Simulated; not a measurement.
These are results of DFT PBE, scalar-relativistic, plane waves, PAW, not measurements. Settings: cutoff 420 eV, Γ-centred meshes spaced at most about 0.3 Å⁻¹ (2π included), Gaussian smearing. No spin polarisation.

These are static total energies at zero pressure.

**Question.** Order these relaxed structures of Lu2Se3 by energy, lowest first, with the energy over the lowest of them.
A.

```
CELL_PARAMETERS angstrom
0.00000 5.66437 12.02258
4.03665 0.00000 12.02258
4.03665 5.66437 0.00000
ATOMIC_POSITIONS crystal
Lu 0.83347 0.83347 0.66653
Lu 0.66653 0.66653 0.83347
Lu 0.41653 0.41653 0.58347
Lu 0.58347 0.58347 0.41653
Lu 0.49783 0.49783 0.00217
Lu 0.00217 0.00217 0.49783
Lu 0.75217 0.75217 0.24783
Lu 0.24783 0.24783 0.75217
Se 0.99417 0.50583 0.50583
Se 0.50583 0.99417 0.99417
Se 0.25583 0.74417 0.74417
Se 0.74417 0.25583 0.25583
Se 0.67258 0.16470 0.82198
Se 0.82198 0.34074 0.67258
Se 0.34074 0.82198 0.16470
Se 0.16470 0.67258 0.34074
Se 0.57742 0.08530 0.42802
Se 0.42802 0.90926 0.57742
Se 0.90926 0.42802 0.08530
Se 0.08530 0.57742 0.90926
```

B.

```
CELL_PARAMETERS angstrom
4.36924 0.00000 0.00000
-2.18462 3.78388 0.00000
0.00000 0.00000 12.05468
ATOMIC_POSITIONS crystal
Lu 0.00000 0.00000 0.21117
Lu 0.00000 0.00000 0.78883
Se 0.66667 0.33333 0.70239
Se 0.66667 0.33333 0.29761
Se 0.00000 0.00000 0.00000
```

C.

```
CELL_PARAMETERS angstrom
2.02506 1.16917 10.94143
-2.02506 1.16917 10.94143
0.00000 -2.33834 10.94143
ATOMIC_POSITIONS crystal
Lu 0.72327 0.72327 0.72327
Lu 0.27673 0.27673 0.27673
Se 0.43158 0.43158 0.43158
Se 0.56842 0.56842 0.56842
Se 0.00000 0.00000 0.00000
```

**Answer.** A (0 meV/atom), C (68 meV/atom), B (395 meV/atom). Forms: A Fddd; C R-3m; B P-6m2. Counting Se atoms around Lu (those within 1.25 times the shortest such distance or 1.15 times the sum of covalent radii; a plus sign parts nearer from farther groups): A has Lu 6; C has Lu 3+3; B has Lu 4. Origin: A, reached from a Materials Project cell; B and C, invented.

No dispersion correction is applied, so the spacing and binding between layers, chains or molecules are poorly described (R-3m, P-6m2), and this can change margins and order among such cells. Cells relaxed within their symmetry can be saddle points. Some candidate types were left out of the draw beforehand, so a known form may be missing.
